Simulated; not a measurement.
# Competing spin states in MgCrF6

```xyz
16
Lattice="2.5455 1.4696 4.3810 -2.5455 1.4696 4.3810 0.0000 -5.8786 8.7620" Properties=species:S:1:pos:R:3 pbc="T T T"
Mg    0.0000    0.0000    6.5715
Cr    0.0000    0.0000    0.0000
F    -1.0437   -1.2051    7.7106
F     1.5655   -0.3013    7.7106
F    -0.5218    1.5064    7.7106
F     1.0437    1.2051    5.4324
F    -1.5655    0.3013    5.4324
F     0.5218   -1.5064    5.4324
Mg    0.0000   -2.9393   10.9525
Cr    0.0000   -2.9393    4.3810
F    -1.0437   -4.1444   12.0916
F     1.5655   -3.2406   12.0916
F    -0.5218   -1.4329   12.0916
F     1.0437   -1.7342    9.8134
F    -1.5655   -2.6380    9.8134
F     0.5218   -4.4457    9.8134
```

Method: r2SCAN, PAW datasets, plane waves to 500 eV, 5×5×3 Γ-centred mesh, fermi-dirac occupations of width 0.050 eV. The atoms are fixed and numbered as listed; spin is collinear, without spin-orbit coupling.

The cycle has several fixed points for this cell. Moments (μB):

| state | Cr2 | Cr10 | other atoms together | size of the net moment a cell |
| --- | --- | --- | --- | --- |
| A | 1.65 | -1.65 | 0.00 | 0.00 |
| B | 1.66 | 1.66 | 0.07 | 4.00 |
| C | 0.00 | 0.00 | 0.00 | 0.00 |

Site moments are taken in small spheres that don't touch (radius about 0.4 of the atom's shortest bond), so those of the magnetic atoms read low, and they needn't add up to the net moment. State C was run without spin polarisation.

Task: Which state has the lowest energy at zero smearing, and how far up are the others?

Result: State B (parallel moments) comes first by a margin too small to trust; A (antiparallel, compensated) lies 0.2 meV above it, C (without moments) lies 216 meV above it, all counted an atom of the cell. The two lowest differ by only 1.7 meV for each atom with a column above, which mesh or functional could overturn.

Task: Which states have a gap on the mesh, and what pressure does each exert on this cell?

Result: A: gap 0.76 eV, -2.6 GPa; B: gap 0.63 eV, -2.6 GPa; C: no gap, -3.3 GPa (positive in compression).

Task: How much does the cell gain by forming moments?

Result: 216 meV an atom of the cell, or 1725 meV for each Cr atom, against state C, which has none. A run without spin would miss this and give wrong energies and forces. That state isn't the paramagnet, which keeps its moments, so this is no ordering energy.

The cell is that of a Crystallography Open Database entry, unchanged but doubled along one cell vector so that moments can oppose.

Caveats: only orders that fit this cell and collinear spins were tried, so the true order may need a larger cell or canted moments; atoms and cell are not relaxed, and each state would relax in its own way; semilocal functionals without U often misplace the states of 3d oxides, halides and chalcogenides; the k mesh is coarse, so differences of a few meV are uncertain where a state is a metal; one start a pattern, so a lower state of the same pattern may exist; the nearest magnetic atoms form triangles, which frustrates antiparallel coupling, so the true order may be non-collinear or need another cell; the atoms stand off equilibrium, with forces up to 0.8 eV/Å.
